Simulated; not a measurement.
Input of a run:

input.yaml

```yaml
crystal:
  lattice:
    - [2.684, 0.0, 0.0]
    - [0.0, 2.684, 0.0]
    - [0.0, 0.0, 5.128]
  atoms:
    - { symbol: Fe, position: [0.0, 0.0, 0.0], spin: 3.0 }
    - { symbol: Si, position: [0.5, 0.5, 0.73] }
    - { symbol: Si, position: [0.5, 0.5, 0.27] }
kpoints:
  mp_grid: { grid: [10, 10, 5] }
  band_path:
    path:
      - [0.0, 0.0, 0.0]
      - [0.0, 0.5, 0.0]
      - [0.5, 0.5, 0.0]
      - [0.0, 0.0, 0.0]
      - [0.0, 0.0, 0.5]
      - [0.0, 0.5, 0.5]
      - [0.5, 0.5, 0.5]
      - [0.0, 0.0, 0.5]
    npoints: 12
scf:
  occupations: { method: fermi_dirac, width: 0.05 }
hamiltonian:
  xc: r2scan
  pseudopotentials: { kind: all_electron, lapw: { basis_error: 0.002 } }
magnetization:
  spin_polarized: true
output:
  forces: true
  stress: true
  eigenvalues: true
```

Potentials or basis: all-electron LAPW, scalar-relativistic.

Command:

```console
$ dft run input.yaml --threads 4 --pin off --max-ram 12288MiB --backend cpu --events-out ev --progress --plain --runs-dir out
```

Q: What does it give for the pressure?

A: -1.0 GPa.

Q: Predict the absolute moment.

A: 0.26 μB per cell.

Q: What does it give for the largest force?

A: 0.136 eV/Å.

Forces on the atoms (eV/Å):
```
Fe   0.000  0.000  0.000
Si   0.000  0.000 -0.136
Si   0.000  0.000  0.136
```

Caveat: the starting moments weren't kept.

A run of the r2SCAN band structure behind this (3 atoms in its input) took 14 s of wall time on 4 threads of Intel Xeon 6975P-C (Granite Rapids), with a peak memory of 0.69 GiB. The host was shared, and the program was a development build.
